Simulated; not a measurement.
# CrB2 (P6/mmm): a series of runs

One crystal, CrB2, is run at these levels: PBEsol; tasks: single point.

Program: an electronic-structure code. These are calculated values, not measurements. Logs are shortened: lines on timing, memory, paths and dates and some standing lists are left out, and cuts for length are marked.

### Step 1. The structure

It takes space group P6/mmm (No. 191, hexagonal). Conventional cell: a = 2.970 Å, b = 2.970 Å, c = 3.070 Å, α = 90.00°, β = 90.00°, γ = 120.00°. Cr (site symmetry 6/mmm) has 12 B at 2.30 Å as nearest neighbours. B (site symmetry -6m2) is surrounded by 3 B at 1.71 Å.

### Step 2. Single point, PBEsol, collinear spin, ferromagnetic start, 7.35 Å³/atom (volume scaled by 0.94)

The input, input.yaml:

```yaml
crystal:
  lattice:
    - [2.9093707429, 0.0, 0.0]
    - [-1.4546853714, 2.5195889723, 0.0]
    - [0.0, 0.0, 3.0073293538]
  atoms:
    - { symbol: Cr, position: [0.0, 0.0, 0.0], spin: 3.0 }
    - { symbol: B, position: [0.6666666667, 0.3333333333, 0.5] }
    - { symbol: B, position: [0.3333333333, 0.6666666667, 0.5] }
kpoints:
  mp_grid: { grid: [10, 10, 9] }
scf:
  occupations: { method: fermi_dirac, width: 0.05 }
hamiltonian:
  xc: pbesol
  pseudopotentials: { kind: all_electron, lapw: { basis_error: 0.001 } }
magnetization:
  spin_polarized: true
output:
  forces: true
  stress: true
  eigenvalues: true
```

Potentials or basis: all-electron LAPW, scalar-relativistic.

Run with:

```bash
> dft run input.yaml --threads 4 --pin off --max-ram 12288MiB --backend cpu --events-out ev --progress --plain --runs-dir out
```

The program printed:

```text
Warning: RAYON_NUM_THREADS=4 ignored (pool sized by the plan → 4); use --threads N
LAPW: plane waves up to 9.440 Å⁻¹, error target 1.0e-3 eV per atom; small_component_spin mean_spin; B in spheres of 0.840 Å, 5 of its electrons in bands, Dirac shells []; Cr in spheres of 1.194 Å, 14 of its electrons in bands, Dirac shells [] (how accurate: hamiltonian.pseudopotentials.lapw.basis_error, Limitations)
Engine: dft, x86_64-unknown-linux-gnu
Pseudopotentials: kind: all_electron
Pseudopotential: Cr, LAPW, valence charge 14, lapw/all_electron/scalar/gaussian/Cr, Koelling and Harmon's equation, gaussian nucleus
Pseudopotential: B, LAPW, valence charge 5, lapw/all_electron/scalar/gaussian/B, Koelling and Harmon's equation, gaussian nucleus
Functional definition: PBEsol
  exchange = pbesol_x
  correlation = pbesol_c
Crystal: 3 atoms, lattice volume = 22.045 Å³
Basis set: ecut = 339.52880979582824 eV, 327 PW (Γ), exchange–correlation at level 2
Bands: 18, of which v1, the nominal top of the filled ones, is band 12 counted from 1 (11 counted from 0)
Symmetry: 24 space group operations
Space group: P6/mmm (ITA 191), of the structure as read, at distance tolerance 2.8e-5 Å
Magnetic group: BNS 191.233 (UNI 1463), of the structure as read, at distance tolerance 2.8e-5 Å
k-points: 70 of 900
Non-local potential: Cr, projectors of the file, none
Non-local potential: B, projectors of the file, none
Initial density: superposition of atomic densities (chi_scale 0.1, normalization cell)
Starting moments: Σ|m| = 3 μB on 1 of 3 sites
Initial wavefunctions: plane waves of lowest kinetic energy (no species holds an atomic orbital)
Functional: x = pbesol(κ = 0.804, μ = 0.12345679012345678), c = pbesol(β = 0.046)
iter 1 solved again at ethr=2.68e-2 eV; its pass at ethr=1.00e-1 eV (dr2=6.43e0 eV) is discarded
SCF iter   1: F=—  HF=-29914.520942 eV  |F-HF|=—  |Δ(HF+E_count)|=         —  Δρ=1.22e-1 (↑1.22e-1 ↓5.71e-2)  dr2=6.44e0  dr2_m=8.86e-1  M=0.943 μB ∫|m|=0.957 μB  β_m=0.30  ethr=2.68e-2  ⟨swp⟩=2.0  Hψ=18296  notcnv=0
Mixer restart at iter 1: flushing history
preconditioner: auto → none  [metal: Δε(μ)=0.013 eV  Ē_g=11.022 eV  σ=0.050 eV  W_gap=0.06  n_scr=8 (ndim 8)  ℏωp=27.4 eV  f_vac=0.000  D(μ)=1.92/eV (n_scr^D=20)  sad-step TF]
SCF iter   2: F=—  HF=-29914.377680 eV  |F-HF|=—  |Δ(HF+E_count)|=   1.43e-1  Δρ=5.99e-2 (↑5.99e-2 ↓3.36e-2)  dr2=1.51e0  dr2_m=2.63e-1  M=1.180 μB ∫|m|=1.220 μB  β_m=0.38  ethr=2.68e-2  ⟨swp⟩=2.1  Hψ=7030  notcnv=0
SCF iter   3: F=—  HF=-29914.290824 eV  |F-HF|=—  |Δ(HF+E_count)|=   8.69e-2  Δρ=3.05e-2 (↑3.05e-2 ↓1.71e-2)  dr2=2.57e-1  dr2_m=8.66e-2  M=1.098 μB ∫|m|=1.142 μB  β_m=0.58  ethr=6.31e-3  ⟨swp⟩=2.6  Hψ=7232  notcnv=0
iter 4 solved again at ethr=1.89e-5 eV; its pass at ethr=1.07e-3 eV (dr2=4.54e-3 eV) is discarded
SCF iter   4: F=—  HF=-29914.275810 eV  |F-HF|=—  |Δ(HF+E_count)|=         —  Δρ=6.14e-3 (↑6.14e-3 ↓3.45e-3)  dr2=4.53e-3  dr2_m=4.20e-3  M=0.922 μB ∫|m|=0.959 μB  β_m=0.70  ethr=1.89e-5  ⟨swp⟩=2.0  Hψ=12463  notcnv=0
the basis was enlarged: its passes take 631.2 KiB over the memory plan, 4 of 4 planned eigensolver slots
SCF iter   5: F=—  HF=-29914.273124 eV  |F-HF|=—  |Δ(HF+E_count)|=   2.69e-3  Δρ=1.32e-3 (↑9.68e-4 ↓1.32e-3)  dr2=9.97e-4  dr2_m=9.82e-5  M=0.869 μB ∫|m|=0.895 μB  β_m=0.79  ethr=1.89e-5  ⟨swp⟩=2.4  Hψ=6851  notcnv=0
SCF iter   6: F=—  HF=-29914.274751 eV  |F-HF|=—  |Δ(HF+E_count)|=   1.63e-3  Δρ=5.89e-4 (↑5.89e-4 ↓2.55e-4)  dr2=7.07e-5  dr2_m=3.18e-5  M=0.853 μB ∫|m|=0.871 μB  β_m=0.87  ethr=4.15e-6  ⟨swp⟩=3.0  Hψ=6979  notcnv=0
SCF iter   7: F=—  HF=-29914.274712 eV  |F-HF|=—  |Δ(HF+E_count)|=   3.96e-5  Δρ=3.22e-4 (↑3.22e-4 ↓1.03e-4)  dr2=2.79e-5  dr2_m=6.92e-6  M=0.847 μB ∫|m|=0.864 μB  β_m=0.80  ethr=2.94e-7  ⟨swp⟩=2.0  Hψ=6385  notcnv=0
SCF iter   8: F=—  HF=-29914.274697 eV  |F-HF|=—  |Δ(HF+E_count)|=   1.48e-5  Δρ=4.79e-5 (↑4.79e-5 ↓1.81e-5)  dr2=6.21e-7  dr2_m=1.32e-7  M=0.845 μB ∫|m|=0.862 μB  β_m=0.90  ethr=1.16e-7  ⟨swp⟩=2.2  Hψ=6410  notcnv=0
SCF iter   9: F=—  HF=-29914.274697 eV  |F-HF|=—  |Δ(HF+E_count)|=   4.34e-7  Δρ=1.75e-5 (↑1.75e-5 ↓1.09e-5)  dr2=2.11e-8  dr2_m=3.82e-8  M=0.845 μB ∫|m|=0.861 μB  β_m=0.95  ethr=2.59e-9  ⟨swp⟩=2.5  Hψ=6497  notcnv=0
SCF iter  10: F=—  HF=-29914.274697 eV  |F-HF|=—  |Δ(HF+E_count)|=   4.45e-9  Δρ=6.19e-6 (↑3.19e-6 ↓6.19e-6)  dr2=6.07e-9  dr2_m=3.86e-9  M=0.845 μB ∫|m|=0.861 μB  β_m=0.89  ethr=8.81e-11  ⟨swp⟩=2.6  Hψ=6740  notcnv=0
SCF iter  11: F=-29914.274697 eV  HF=-29914.274697 eV  |F-HF|=1.12e-8  |Δ(HF+E_count)|=  5.42e-10  Δρ=2.32e-6 (↑2.32e-6 ↓1.65e-6)  dr2=5.60e-9  dr2_m=4.22e-11  M=0.845 μB ∫|m|=0.861 μB  ethr=2.53e-11  ⟨swp⟩=3.0  Hψ=6947  notcnv=0
SCF 1 converged in 11 iterations: F = -29914.274697 eV  dr2 = 5.60e-9
SCF converged after 11 iterations
Magnetization: 0.8448 μB (12.4224 up, 11.5776 down)
Absolute magnetization: 0.8612 μB (∫|ρ↑−ρ↓|)
Spin contamination: 0.0092 ħ² per cell (⟨S²⟩ above its minimum at these occupations)
Per-site moments (μB) at R_I (Å): [(0.8206773630828241, 1.1938224395667292), (-0.0017453226227355234, 0.8398629782648337), (-0.0017453226227355234, 0.8398629782648337)]
Free energy (F): -29914.274697 eV
Harris-Foulkes:  -29914.274697 eV  (|F-HF|=1.12e-8)
Internal energy: -29914.256981 eV  (E = F + TS)
E sigma→0 (E₀):  -29914.265839 eV
Entropy (-TS):   -0.017716 eV (-5.905 meV/atom)
Fermi energy:    18.119428 eV
--- Per-component energies (eV) ---
  E_band       = -726.462418
  E_kinetic    = 30237.773565
  E_xc         = -1517.810261
  E_electrostatic = -58634.220286  (all electrons and nuclei)
  E_smearing   = -0.017716  (= −TS)
  E_closure    = 0.000000  (closes the sum)
  E_atoms      = -29888.700607  (free atoms, spherical and without spin; not in F)
  Σ components = -29914.274697   (vs F -29914.274697, Δ=0.00e0)
  Basis errors (estimates in eV, not in F): energy 4.0e-4 per atom: plane waves 3.6e-4 (1.9e-4 summed), levels above the bands 1.4e-76, relativity 4.7e-9, radial functions 4.0e-5, core shells 2.8e-7; eigenvalues (radial functions only) 3.6e-6; not estimated: angular momenta, meshes, grids; target (lapw.basis_error) 1.0e-3; muffin-tin radii B 0.840 Å, Cr 1.194 Å
--- Forces (eV/Å), atoms counted from 1 ---
  atom   1  Cr     0.00000000     0.00000000     0.00000000
  atom   2  B      0.00000000     0.00000000    -0.00000000
  atom   3  B     -0.00000000    -0.00000000     0.00000000
  max |Σ_I F_I| component: 5.78e-30 eV/Å
--- Stress (GPa, compression-positive) ---
        8.080496      -0.000000       0.000000
       -0.000000       8.080496      -0.000000
        0.000000      -0.000000      -1.995648
  P = ⅓ Tr σ = 4.7218 GPa (47.218 kbar)
--- Band table (eV; the first three rows and the last of 140) ---
  k-point 0 ↑: bands = ["-154.2865", "-154.2579", "-54.1513", "-25.6928", "-25.5108", "-25.5108", "2.8455", "14.0168", "14.0168", "14.1678", "15.1224", "17.7485", "17.7485", "20.4098", "20.4098", "23.4628", "23.4628", "25.7888"]
  k-point 1 ↑: bands = ["-154.2865", "-154.2579", "-54.1502", "-25.7078", "-25.5096", "-25.5096", "3.0272", "13.1441", "14.1603", "14.1603", "15.8035", "17.4581", "17.4581", "20.1446", "20.1446", "23.9860", "23.9860", "25.6380"]
  k-point 2 ↑: bands = ["-154.2865", "-154.2579", "-54.1473", "-25.7457", "-25.5063", "-25.5063", "3.5478", "11.5518", "14.5834", "14.5834", "16.5730", "16.8601", "16.8601", "19.4222", "19.4222", "25.2388", "25.2388", "25.3128"]
  k-point 69 ↓: bands = ["-154.2758", "-154.2721", "-53.2365", "-24.9068", "-24.8645", "-24.7325", "8.0781", "9.1092", "11.0748", "13.3558", "13.7539", "19.4352", "20.1881", "20.7051", "21.1977", "21.7320", "24.3835", "29.3666"]
```

Wall time 16 s (4 threads of AMD EPYC 7R43 (Zen 3), shared host); peak memory 0.47 GiB.

What came out:

```yaml
Free_energy: -29914.2747 eV
Pressure: 4.7 GPa
Band_gap_on_the_k_mesh: none (metal or under the smearing width)
Net_moment: 0.84 μB per cell
Absolute_moment: 0.86 μB per cell
Site_moments: Cr +0.82; B -0.00 μB
```

Caveat: a cell with one magnetic atom can't hold antiferromagnetic order, which such compounds often take.

### Step 3. Single point, PBEsol, collinear spin, ferromagnetic start, 7.50 Å³/atom (volume scaled by 0.96)

Edit input.yaml of step 2 so:

```diff
@@ -2,5 +2,5 @@
   lattice:
-    - [2.9093707429, 0.0, 0.0]
-    - [-1.4546853714, 2.5195889723, 0.0]
-    - [0.0, 0.0, 3.0073293538]
+    - [2.9298599443, 0.0, 0.0]
+    - [-1.4649299722, 2.5373331413, 0.0]
+    - [0.0, 0.0, 3.0285084273]
   atoms:
```

Potentials or basis: all-electron LAPW, scalar-relativistic.

Run with:

```bash
> dft run input.yaml --threads 4 --pin off --max-ram 12288MiB --backend cpu --events-out ev --progress --plain --runs-dir out
```

Run time: 16 s. Hardware: 4 threads of AMD EPYC 7R43 (Zen 3), shared host; peak memory 0.46 GiB.

The run converged. Its results:

```yaml
Free_energy: -29914.2795 eV
Pressure: -1.3 GPa
Band_gap_on_the_k_mesh: none (metal or under the smearing width)
Net_moment: 0.93 μB per cell
Absolute_moment: 0.96 μB per cell
Site_moments: Cr +0.91; B -0.00 μB
```

Caveat: a cell with one magnetic atom can't hold antiferromagnetic order, which such compounds often take.

### Step 4. Single point, PBEsol, collinear spin, ferromagnetic start, 7.66 Å³/atom (volume scaled by 0.98)

Edit input.yaml of step 3 so:

```diff
@@ -2,5 +2,5 @@
   lattice:
-    - [2.9298599443, 0.0, 0.0]
-    - [-1.4649299722, 2.5373331413, 0.0]
-    - [0.0, 0.0, 3.0285084273]
+    - [2.9500665135, 0.0, 0.0]
+    - [-1.4750332567, 2.5548325435, 0.0]
+    - [0.0, 0.0, 3.0493953523]
   atoms:
```

Run with:

```bash
> dft run input.yaml --threads 4 --pin off --max-ram 12288MiB --backend cpu --events-out ev --progress --plain --runs-dir out
```

Wall time 15 s (4 threads of AMD EPYC 7R43 (Zen 3), shared host); peak memory 0.47 GiB.

It converged, with:

```yaml
Free_energy: -29914.2675 eV
Pressure: -6.7 GPa
Band_gap_on_the_k_mesh: none (metal or under the smearing width)
Net_moment: 1.04 μB per cell
Absolute_moment: 1.09 μB per cell
Site_moments: Cr +1.03; B -0.01 μB
```

Caveat: a cell with one magnetic atom can't hold antiferromagnetic order, which such compounds often take.

### Step 5. Single point, PBEsol, collinear spin, ferromagnetic start, 7.82 Å³/atom

Edit input.yaml of step 4 so:

```diff
@@ -2,5 +2,5 @@
   lattice:
-    - [2.9500665135, 0.0, 0.0]
-    - [-1.4750332567, 2.5548325435, 0.0]
-    - [0.0, 0.0, 3.0493953523]
+    - [2.97, 0.0, 0.0]
+    - [-1.485, 2.5720954492, 0.0]
+    - [0.0, 0.0, 3.07]
   atoms:
```

Run with:

```bash
> dft run input.yaml --threads 4 --pin off --max-ram 12288MiB --backend cpu --events-out ev --progress --plain --runs-dir out
```

Wall time 16 s (4 threads of AMD EPYC 7R43 (Zen 3), shared host); peak memory 0.47 GiB.

Results (log left out):

- Free energy: -29914.2410 eV
- Pressure: -11.4 GPa
- Band gap on the k mesh: none (metal or under the smearing width)
- Net moment: 1.15 μB per cell
- Absolute moment: 1.22 μB per cell
- Site moments: Cr +1.15; B -0.01 μB

Caveat: a cell with one magnetic atom can't hold antiferromagnetic order, which such compounds often take.

### Step 6. Single point, PBEsol, collinear spin, ferromagnetic start, 7.97 Å³/atom (volume scaled by 1.02)

Edit input.yaml of step 5 so:

```diff
@@ -2,5 +2,5 @@
   lattice:
-    - [2.97, 0.0, 0.0]
-    - [-1.485, 2.5720954492, 0.0]
-    - [0.0, 0.0, 3.07]
+    - [2.9896694474, 0.0, 0.0]
+    - [-1.4948347237, 2.5891296903, 0.0]
+    - [0.0, 0.0, 3.0903317183]
   atoms:
```

Potentials or basis: all-electron LAPW, scalar-relativistic.

Run with:

```bash
> dft run input.yaml --threads 4 --pin off --max-ram 12288MiB --backend cpu --events-out ev --progress --plain --runs-dir out
```

Wall time 15 s (4 threads of AMD EPYC 7R43 (Zen 3), shared host); peak memory 0.47 GiB.

It converged, with:

```yaml
Free_energy: -29914.2015 eV
Pressure: -15.6 GPa
Band_gap_on_the_k_mesh: none (metal or under the smearing width)
Net_moment: 1.25 μB per cell
Absolute_moment: 1.34 μB per cell
Site_moments: Cr +1.26; B -0.02 μB
```

Caveat: a cell with one magnetic atom can't hold antiferromagnetic order, which such compounds often take.

### Step 7. Single point, PBEsol, collinear spin, ferromagnetic start, 8.13 Å³/atom (volume scaled by 1.04)

Edit input.yaml of step 6 so:

```diff
@@ -2,5 +2,5 @@
   lattice:
-    - [2.9896694474, 0.0, 0.0]
-    - [-1.4948347237, 2.5891296903, 0.0]
-    - [0.0, 0.0, 3.0903317183]
+    - [3.0090834293, 0.0, 0.0]
+    - [-1.5045417147, 2.6059426919, 0.0]
+    - [0.0, 0.0, 3.1103993697]
   atoms:
```

Run with:

```bash
> dft run input.yaml --threads 4 --pin off --max-ram 12288MiB --backend cpu --events-out ev --progress --plain --runs-dir out
```

It took 16 s on 4 threads of AMD EPYC 7R43 (Zen 3), shared host; peak memory 0.47 GiB.

The run converged. Its results:

```
Free energy            : -29914.1501 eV
Pressure               : -19.4 GPa
Band gap on the k mesh : none (metal or under the smearing width)
Net moment             : 1.34 μB per cell
Absolute moment        : 1.45 μB per cell
Site moments           : Cr +1.35; B -0.02 μB
```

Caveat: a cell with one magnetic atom can't hold antiferromagnetic order, which such compounds often take.

### Step 8. Single point, PBEsol, collinear spin, ferromagnetic start, 8.29 Å³/atom (volume scaled by 1.06)

Edit input.yaml of step 7 so:

```diff
@@ -2,5 +2,5 @@
   lattice:
-    - [3.0090834293, 0.0, 0.0]
-    - [-1.5045417147, 2.6059426919, 0.0]
-    - [0.0, 0.0, 3.1103993697]
+    - [3.0282500826, 0.0, 0.0]
+    - [-1.5141250413, 2.6225415005, 0.0]
+    - [0.0, 0.0, 3.1302113648]
   atoms:
```

Run with:

```bash
> dft run input.yaml --threads 4 --pin off --max-ram 12288MiB --backend cpu --events-out ev --progress --plain --runs-dir out
```

Wall time 29 s (4 threads of AMD EPYC 7R43 (Zen 3), shared host); peak memory 0.55 GiB.

It converged, with:

| Quantity | Value |
| --- | --- |
| Free energy | -29914.0883 eV |
| Pressure | -22.6 GPa |
| Band gap on the k mesh | none (metal or under the smearing width) |
| Net moment | 1.45 μB per cell |
| Absolute moment | 1.58 μB per cell |
| Site moments | Cr +1.48; B -0.02 μB |

Caveat: a cell with one magnetic atom can't hold antiferromagnetic order, which such compounds often take.
